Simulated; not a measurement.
# A run on InGa$_{3}$N$_{4}$ that went wrong

Intended: InGa$_{3}$N$_{4}$, PBE, plane waves and PAW. The input:

```yaml
crystal:
  lattice:
    - [3.3056061984, 0.0, 0.0]
    - [-1.6528030992, 2.8627389427, 0.0]
    - [0.0, 0.0, 10.825164]
  atoms:
    - { symbol: In, position: [0.0, 0.0, 0.998534] }
    - { symbol: Ga, position: [0.6666666667, 0.3333333333, 0.259491] }
    - { symbol: Ga, position: [0.6666666667, 0.3333333333, 0.738009] }
    - { symbol: "N", position: [0.6666666667, 0.3333333333, 0.079963] }
    - { symbol: "N", position: [0.6666666667, 0.3333333333, 0.555965] }
    - { symbol: "N", position: [0.0, 0.0, 0.316436] }
    - { symbol: "N", position: [0.0, 0.0, 0.795179] }
basis:
  ecutwfc: 420
kpoints:
  mp_grid: { grid: [12, 12, 4] }
hamiltonian:
  xc: pbe
scf:
  occupations: { method: fixed }
output:
  forces: true
  stress: true
  eigenvalues: true
```

Command:

```bash
dft run input.yaml --threads 2 --pin off --max-ram 5120MiB --backend cpu --events-out ev --progress --plain --runs-dir out
```

The program printed:

```text
Error: inconsistent input (scf.occupations.method, magnetization): a σ = 0 step fill (method: fixed, or a smearing width below the step floor) cannot realise an odd electron count (59) without a locked total moment — the per-k integer fill puts the same N_el/2 bands in each spin channel …
```

Question: Which fault does the input hold?
A. Two atoms' positions swapped
B. Starting moments without spin polarisation
C. A smearing that washes the moments out
D. Too few SCF iterations allowed
E. An atom left out of the cell, with fixed occupations

Answer: E. The atom list is one short of the formula. What is left is another system, which needn't have the even electron count and the gap that fixed occupations assume. The cure is the whole cell.

The mended run converges, with a largest force of 0.061 eV/Å, a pressure of -0.12 GPa.

The mended run took 31 s on 2 threads of Intel(R) Xeon(R) Processor @ 2.50GHz (Skylake/Cascade Lake), on a shared host, peak memory 0.55 GiB.